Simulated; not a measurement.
# WO3 (P6/mmm): band structure with revPBE

Aim: the band structure of WO3 with revPBE.

Everything below comes from runs of the program. Logs are shortened: lines on timing, memory, paths and dates and some standing lists are left out, and cuts for length are marked.

### Step 1. The crystal as given

Symmetry: P6/mmm, No. 191, hexagonal system. The conventional cell has a = 7.298 Å, b = 7.298 Å, c = 3.899 Å, α = 90.00°, β = 90.00°, γ = 120.00°. Around W (site symmetry mmm) lie 6 O at 1.89 to 1.95 Å. O (site symmetry mm2) has 2 W at 1.89 Å as nearest neighbours. O (site symmetry mmm) is surrounded by 2 W at 1.95 Å.

### Step 2. Band structure, revPBE

Input file input.yaml:

```yaml
crystal:
  lattice:
    - [7.298, 0.0, 0.0]
    - [-3.649, 6.3202533968, 0.0]
    - [0.0, 0.0, 3.899]
  atoms:
    - { symbol: W, position: [0.0, 0.5, 0.0] }
    - { symbol: W, position: [0.5, 0.5, 0.0] }
    - { symbol: W, position: [0.5, 0.0, 0.0] }
    - { symbol: O, position: [0.424, 0.212, 0.0] }
    - { symbol: O, position: [0.212, 0.788, 0.0] }
    - { symbol: O, position: [0.788, 0.576, 0.0] }
    - { symbol: O, position: [0.576, 0.788, 0.0] }
    - { symbol: O, position: [0.788, 0.212, 0.0] }
    - { symbol: O, position: [0.212, 0.424, 0.0] }
    - { symbol: O, position: [0.0, 0.5, 0.5] }
    - { symbol: O, position: [0.5, 0.5, 0.5] }
    - { symbol: O, position: [0.5, 0.0, 0.5] }
hamiltonian:
  xc: revpbe
  pseudopotentials: { kind: paw }
kpoints:
  mp_grid: { grid: [4, 4, 7] }
  band_path:
    path:
      - [[0.0, 0.0, 0.0], [0.5, 0.0, 0.0], [0.3333333333, 0.3333333333, 0.0], [0.0, 0.0, 0.0], [0.0, 0.0, 0.5], [0.5, 0.0, 0.5], [0.3333333333, 0.3333333333, 0.5], [0.0, 0.0, 0.5]]
      - [[0.5, 0.0, 0.5], [0.5, 0.0, 0.0]]
      - [[0.3333333333, 0.3333333333, 0.0], [0.3333333333, 0.3333333333, 0.5]]
    npoints: 10
scf:
  occupations: { method: fermi_dirac, width: 0.05 }
  n_extra_bands: 30
output:
  forces: true
  stress: true
  eigenvalues: true
  fatbands: false
  write_density: true
  write_potential: true
  elf: true
  volumetric_format: npy
```

Potentials or basis: built-in PAW.

Launch:

```console
> dft run input.yaml --threads 4 --pin off --max-ram 11264MiB --backend cpu --events-out ev --progress --plain --runs-dir out
```

What it wrote:

```text
Warning: RAYON_NUM_THREADS=4 ignored (pool sized by the plan → 4); use --threads N
scf.n_extra_bands = 30 over 48 filled bands (N_el = 96.0): the run solves 78 bands
Engine: dft, aarch64-unknown-linux-gnu
Pseudopotentials: kind: paw
Pseudopotential: W, paw, valence charge 14, recommended cutoff 420 eV (normal), W.paw
Pseudopotential: O, paw, valence charge 6, recommended cutoff 420 eV (normal), O.paw
Functional definition: revPBE
  parameter kappa = 1.245
  parameter beta = 0.06672455060314922
  exchange = pbe_x(kappa = kappa, mu = beta*pi^2/3)
  correlation = pbe_c(beta = beta)
Crystal: 12 atoms, lattice volume = 179.842 Å³
Basis set: ecut = 420 eV, 3493 PW (Γ), exchange–correlation on 100×100×54 points (8 copies of the dense FFT grid, shifted against one another)
Bands: 78, of which v1, the nominal top of the filled ones, is band 48 counted from 1 (47 counted from 0)
Symmetry: 24 space group operations
Space group: P6/mmm (ITA 191), of the structure as read, at distance tolerance 5.6e-5 Å
k-points: 16 of 112
Non-local potential: W, projectors of the file, l = 0: 3, l = 1: 2, l = 2: 2, l = 3: 1
Non-local potential: O, projectors of the file, l = 0: 2, l = 1: 2, l = 2: 1
PAW form: soft (Blöchl's): semilocal exchange-correlation on the pseudo side does not see the compensation charge
PAW frozen core: W, regenerated for the run's functional, and the local potential with it (the file was generated under x = pbe(κ = 0.804, μ = 0.2195149727645171), c = pbe(β = 0.06672455060314922))
PAW frozen core: O, regenerated for the run's functional, and the local potential with it (the file was generated under x = pbe(κ = 0.804, μ = 0.2195149727645171), c = pbe(β = 0.06672455060314922))
PAW one-centre angular grid: W, 590 points (default); XC on 64 Gauss nodes
PAW one-centre angular grid: O, 110 points (default); XC on 64 Gauss nodes
Initial density: superposition of atomic densities (neutral atoms: chi_scale 0, normalization atom), corrected by the library's trained network
Initial wavefunctions: pseudopotential atomic-orbital guess
Functional: x = revpbe(κ = 1.245, μ = 0.2195149727645171), c = pbe(β = 0.06672455060314922)
SCF iter   1: F=—  HF=-36303.237474 eV  |F-HF|=—  |Δ(HF+E_count)|=         —  Δρ=3.76e-3  dr2=1.19e-2  ethr=1.77e-3  ⟨swp⟩=6.0  Hψ=5452  notcnv=0  defer=106
preconditioner: auto → Resta (q_TF=auto, 2.457 Å⁻¹)  ε∞=3.1  [insulator: Δε(μ)=0.702 eV  Ē_g=16.215 eV  σ=0.050 eV  W_gap=1.00  n_scr=44 (ndim 8)  ℏωp=23.5 eV  f_vac=0.258  D(μ)=0.01/eV (n_scr^D=0)  ε∞_Penn≈3.1  vacuum switching on, ρ_ref=1.9e-2 e/Å³]
SCF iter   2: F=—  HF=-36303.239325 eV  |F-HF|=—  |Δ(HF+E_count)|=   1.85e-3  Δρ=2.10e-3  dr2=3.35e-3  ethr=1.24e-5  ⟨swp⟩=2.0  Hψ=1768  notcnv=0  defer=310
SCF iter   3: F=—  HF=-36303.239858 eV  |F-HF|=—  |Δ(HF+E_count)|=   5.33e-4  Δρ=1.09e-3  dr2=1.28e-3  ethr=3.49e-6  ⟨swp⟩=2.0  Hψ=1388  notcnv=0  defer=310
SCF iter   4: F=—  HF=-36303.239980 eV  |F-HF|=—  |Δ(HF+E_count)|=   1.22e-4  Δρ=1.58e-4  dr2=3.48e-5  ethr=1.34e-6  ⟨swp⟩=2.0  Hψ=1297  notcnv=0  defer=310
SCF iter   5: F=—  HF=-36303.238920 eV  |F-HF|=—  |Δ(HF+E_count)|=   1.06e-3  Δρ=1.45e-4  dr2=3.36e-5  ethr=3.62e-8  ⟨swp⟩=2.0  Hψ=1536  notcnv=0  defer=310
SCF iter   6: F=—  HF=-36303.238917 eV  |F-HF|=—  |Δ(HF+E_count)|=   3.26e-6  Δρ=2.39e-5  dr2=7.85e-7  ethr=3.50e-8  ⟨swp⟩=2.2  Hψ=1410  notcnv=0  defer=310
SCF iter   7: F=-36303.238918 eV  HF=-36303.238918 eV  |F-HF|=7.29e-8  |Δ(HF+E_count)|=   6.96e-7  Δρ=8.85e-6  dr2=6.97e-8  ethr=1.04e-10  ⟨swp⟩=16.3  Hψ=10339  notcnv=0
SCF 1 converged in 7 iterations: F = -36303.238918 eV  dr2 = 6.97e-8
NSCF: frozen V_eff on 93 k-points
WARN: The output density's exchange-correlation potential varies sharply where the density is thin. Do not read a vacuum level from v_tot or v_xc, or from such a field of the output density. On a cell that repeats whose density bears no net charge and no dipole along the vacuum's axis use v_es (v_loc + v_h of the components); under efield.dipole_correction with no amplitude use v_es + v_field, which holds any external_charges[].barrier, or the levels of the report's work_function block, which leave it out; under a non-zero efield.amplitude the vacuum is tilted and has no level; on a cell that repeats and bears such a dipole with no correction it is tilted too, and efield.dipole_correction with no amplitude gives each side of its ramp a level where efield: is served; in a cell that repeats whose density bears a net charge (total_charge, or a fill off its count) it is curved and has none; of a slab under crystal.periodic whose density bears no net charge use v_es, which has a level on each side, short of where the two are joined; of another it falls or rises all the way out and has none; of a slab beside external_charges read slab_vacuum_level instead, which it has where they leave it neutral. The grid or the basis barely resolves most such structure, and the values can differ between equally converged runs; as a rule a tighter scf.convergence.dr2_threshold does not remove it. Where the density itself ripples (under the LDA too) a higher basis.ecutwfc lessens it. The files hold the spikes' plane waves up to the density's cutoff. Files: v_tot_of_output_density and the like, and their columns of v_z.tsv (output.write_potential); v_xc_of_output_density and the like, and their columns of v_comp_z.tsv (output.write_potential_components). Measured: with its Gaussian average of σ = 0.25 Å subtracted twice, the exchange-correlation potential is over 0.1 eV at 848 of the grid points where the equally averaged density (valence and model cores) is under 1e-3 e/Å³, and 6.19 eV at the most among them, at an averaged density of 2.5e-4 e/Å³. The input density's (outcome.potential() and, of a run that writes arrays, v_tot and v_xc) is over 0.1 eV, so measured, at 836 points of its own thin density, 6.28 eV at the most. See output.write_potential in the manual, Limitations
SCF converged after 7 iterations
Free energy (F): -36303.238918 eV
Harris-Foulkes:  -36303.238918 eV  (|F-HF|=7.29e-8)
Internal energy: -36303.238805 eV  (E = F + TS)
E sigma→0 (E₀):  -36303.238861 eV
Entropy (-TS):   -0.000113 eV (-0.009 meV/atom)
Fermi energy:    5.438525 eV
--- Per-component energies (eV) ---
  E_band       = -1149.335539
  E_kinetic    = 2915.199545
  E_local      = -10050.758353  (includes V_loc(G=0)·N_el)
  E_nonlocal   = 415.158058
  E_hartree    = 3904.932410
  E_xc         = -1460.547562
  E_vxc        = -1553.445936  (∫ρ·V_xc dr)
  E_paw        = -27141.661775  (= ΣΔE_a)
  E_vpaw       = -685.376218  (= ΣTr[D̂ρ^β])
  E_aug_tail   = 0.021870  (compensation charges beyond the density's cutoff)
  E_ewald      = -4885.406227
  E_core_change = -0.176772  (= ΣΔE_core)
  E_smearing   = -0.000113  (= −TS)
  E_closure    = -0.000000  (closes the sum)
  Σ components = -36303.238918   (vs F -36303.238918, Δ=0.00e0)
--- Forces (eV/Å), atoms counted from 1 ---
  atom   1  W      0.00000000     0.00000000     0.00000000
  atom   2  W      0.00000000     0.00000000     0.00000000
  atom   3  W      0.00000000     0.00000000     0.00000000
  atom   4  O     -0.15421448    -0.08903577     0.00000000
  atom   5  O     -0.15421448     0.08903577     0.00000000
  atom   6  O      0.00000000     0.17807154     0.00000000
  atom   7  O      0.15421448     0.08903577     0.00000000
  atom   8  O      0.15421448    -0.08903577     0.00000000
  atom   9  O     -0.00000000    -0.17807154     0.00000000
  atom  10  O      0.00000000     0.00000000     0.00000000
  atom  11  O      0.00000000     0.00000000     0.00000000
  atom  12  O     -0.00000000     0.00000000     0.00000000
  max |Σ_I F_I| component: 8.38e-17 eV/Å
--- Stress (GPa, compression-positive) ---
       11.663883       0.000000       0.000000
        0.000000      11.663883       0.000000
        0.000000       0.000000      -6.602663
  P = ⅓ Tr σ = 5.5750 GPa (55.750 kbar)
--- Band table (eV; the first three rows and the last of 16) ---
  k-point 0: bands = ["-69.7363", "-69.7347", "-69.7347", "-34.0815", "-34.0678", "-34.0678", "-33.9870", "-33.9448", "-33.9448", "-33.8785", "-33.8704", "-33.8704", "-13.5864", "-13.0825", "-13.0825", "-12.3572", "-12.3572", "-12.3406", "-11.5939", "-11.5135", "-11.5135", "-2.1078", "-1.9062", "-1.9062", "-0.7085", "1.1831", "1.3894", "1.3894", "1.8538", "2.1917", "2.2962", "2.3190", "2.3190", "2.5260", "2.5260", "2.6285", "2.6285", "3.4912", "3.4912", "3.6256", "3.7789", "3.7789", "3.8591", "3.8591", "4.0288", "4.1794", "4.2204", "4.2204", "5.7469", "5.8577", "5.8577", "7.5472", "7.5472", "9.2011", "9.3044", "9.3044", "9.4680", "10.9647", "10.9647", "11.0186", "11.9804", "13.1821", "13.1821", "15.2653", "16.1514", "16.1514", "16.3756", "17.4416", "17.5658", "17.5658", "19.4117", "19.5999", "20.2067", "21.2142", "21.5747", "21.9300", "21.9300", "22.0178"]
  k-point 1: bands = ["-69.7363", "-69.7347", "-69.7347", "-34.0810", "-34.0673", "-34.0673", "-33.9865", "-33.9444", "-33.9444", "-33.8887", "-33.8805", "-33.8805", "-13.5514", "-13.0642", "-13.0642", "-12.1737", "-12.1715", "-12.1715", "-11.5887", "-11.5087", "-11.5087", "-2.1061", "-1.9045", "-1.9045", "-0.6959", "0.6916", "0.9543", "0.9543", "1.3350", "1.8024", "1.8024", "2.1815", "2.3187", "2.3187", "2.4955", "2.5442", "2.5442", "3.3917", "3.5544", "3.5601", "3.5601", "3.6072", "3.6072", "3.8230", "3.8230", "3.9751", "3.9832", "3.9832", "6.5934", "6.6756", "6.6756", "7.5542", "7.5542", "9.3509", "9.4496", "9.4496", "9.7368", "11.7808", "11.7808", "11.7843", "12.3214", "13.5532", "13.5532", "15.2422", "16.2956", "16.2956", "16.4860", "17.4438", "17.7163", "17.7163", "18.2067", "19.1066", "21.2145", "21.5022", "21.6701", "21.6701", "21.6839", "21.9316"]
  k-point 2: bands = ["-69.7362", "-69.7346", "-69.7346", "-34.0798", "-34.0662", "-34.0662", "-33.9855", "-33.9433", "-33.9433", "-33.9114", "-33.9030", "-33.9030", "-13.4914", "-13.0377", "-13.0377", "-11.7350", "-11.6926", "-11.6926", "-11.5770", "-11.4978", "-11.4978", "-2.1022", "-1.9047", "-1.9047", "-0.6686", "-0.0963", "0.0188", "0.0853", "0.0853", "0.3122", "0.3122", "2.1312", "2.2651", "2.2651", "2.5556", "2.5556", "2.6280", "2.7906", "2.8390", "2.9024", "2.9024", "3.3960", "3.3960", "3.8091", "3.8091", "4.6017", "4.6659", "4.6659", "7.5660", "7.5660", "7.8751", "7.9368", "7.9368", "9.7981", "9.8812", "9.8812", "9.8954", "12.4227", "12.4227", "12.7359", "13.7029", "15.1153", "15.1484", "15.1484", "16.7064", "16.7064", "16.8144", "17.0027", "17.4485", "17.9933", "17.9933", "18.6143", "20.0889", "20.3043", "20.3043", "21.1703", "21.3787", "21.3787"]
  k-point 15: bands = ["-69.7356", "-69.7351", "-69.7345", "-34.0536", "-34.0535", "-34.0175", "-34.0174", "-33.9819", "-33.9567", "-33.9267", "-33.9238", "-33.9209", "-13.1204", "-12.8872", "-12.4034", "-12.3995", "-11.8040", "-11.7930", "-11.2858", "-11.2612", "-11.2366", "-1.4886", "-1.4454", "-1.2584", "-1.2107", "-1.0417", "-0.0905", "-0.0547", "0.0695", "0.1830", "0.2191", "0.5680", "0.5990", "0.8064", "1.3178", "1.5075", "1.8150", "1.9526", "2.1014", "3.5913", "3.6313", "3.8570", "3.9401", "4.1474", "4.5173", "4.5341", "4.9083", "4.9172", "7.7107", "8.7080", "8.9026", "8.9678", "9.3960", "9.4078", "9.4670", "10.0116", "10.0463", "13.1342", "13.6780", "14.3549", "15.0236", "15.2855", "15.7195", "16.1458", "16.1791", "16.3963", "16.5578", "16.5708", "17.0009", "17.6556", "17.8731", "19.1626", "19.2553", "19.9335", "20.1288", "20.1529", "21.0612", "21.3030"]
```

Run time: 12 s. Hardware: 4 threads of Arm Neoverse V2, shared host; peak memory 1 GiB.

Results:

- Free energy: -36303.2389 eV
- Pressure: 5.6 GPa
- Largest force: 0.178 eV/Å
- Band gap on the k mesh: 0.71 eV, indirect (least direct gap 1.53 eV)
- Band gap along the path: 0.66 eV, indirect (least direct gap 1.53 eV)

Forces on the atoms (eV/Å):
```
W    0.000  0.000  0.000
W    0.000  0.000  0.000
W    0.000  0.000  0.000
O   -0.154 -0.089  0.000
O   -0.154  0.089  0.000
O    0.000  0.178  0.000
O    0.154  0.089  0.000
O    0.154 -0.089  0.000
O    0.000 -0.178  0.000
O    0.000  0.000  0.000
O    0.000  0.000  0.000
O    0.000  0.000  0.000
```

Stress tensor (GPa, compression positive):
```
11.66  0.00  0.00
 0.00 11.66  0.00
 0.00  0.00 -6.60
```

Levels at the corners of the path, in eV from the valence-band top:
```tsv
point	band 45	band 46	band 47	band 48	band 49	band 50	band 51	band 52
Γ	-1.06	-0.91	-0.87	-0.87	0.66	0.77	0.77	2.46
M	-1.15	-0.89	-0.86	-0.81	0.73	2.61	2.68	2.69
K	-1.27	-1.06	-1.06	-0.67	1.80	1.80	1.99	2.52
Γ	-1.06	-0.91	-0.87	-0.87	0.66	0.77	0.77	2.46
A	-1.27	-0.07	0.00	0.00	2.49	2.49	3.80	3.85
L	-0.58	-0.53	-0.43	-0.02	2.73	3.60	3.83	4.21
H	-0.82	-0.30	-0.21	-0.21	2.57	4.05	4.05	4.07
A	-1.27	-0.07	0.00	0.00	2.49	2.49	3.80	3.85
L	-0.58	-0.53	-0.43	-0.02	2.73	3.60	3.83	4.21
M	-1.15	-0.89	-0.86	-0.81	0.73	2.61	2.68	2.69
K	-1.27	-1.06	-1.06	-0.67	1.80	1.80	1.99	2.52
H	-0.82	-0.30	-0.21	-0.21	2.57	4.05	4.05	4.07
```

Caveat: the pressure holds a Pulay correction of +0.5 GPa for the finite cutoff; spin-orbit coupling is left out, which moves the levels of the heavy elements; the PAW data sets come from PBE, with cores solved anew for the run's functional, which leaves a small shift of forces and pressure.
